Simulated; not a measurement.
**Co2Ge (P6_3/mmc)**

These are results of DFT PBE, scalar-relativistic, plane waves, PAW, not measurements.

Cutoff 420 eV; k points 12×12×8 on the computed 6-atom cell (Γ-centred); Gaussian smearing, width 0.10 eV; no spin polarisation.

The structure is relaxed at this level of theory with its symmetry kept. Whether it is the stable form of this composition wasn't checked.

Space group P6_3/mmc (No. 194). a = 3.999 Å, b = 3.999 Å, c = 5.008 Å, α = 90.00°, β = 90.00°, γ = 120.00°
```
atom site symmetry x y z
  Co    2d      -6m2  0.6667  0.3333  0.2500
  Co    2a      -3m.  0.0000  0.0000  0.5000
  Ge    2c      -6m2  0.3333  0.6667  0.2500
```

Task: Formation energy from the elements' standard states (uncorrected)?

Result: -0.075 eV/atom.

Task: Density of states at the Fermi level?

Result: 5.77 states/eV per cell.

Task: Löwdin character within 0.5 eV of the Fermi level?

Result: Co 3d 92 %.

Task: Bader charges (e)?

Result: Co (2 in the cell) -0.18, Co (2 in the cell) 0.05, Ge (2 in the cell) 0.14.

Spin polarisation was left out, and a magnetic state may lie lower.

A ferromagnetic start lost its moments in a first run, so spin was left out; other magnetic orders weren't tried.

Cost: 1 run of about 2.7 core-minutes, on Intel Xeon Platinum 8259CL (Skylake/Cascade Lake) (shared hosts).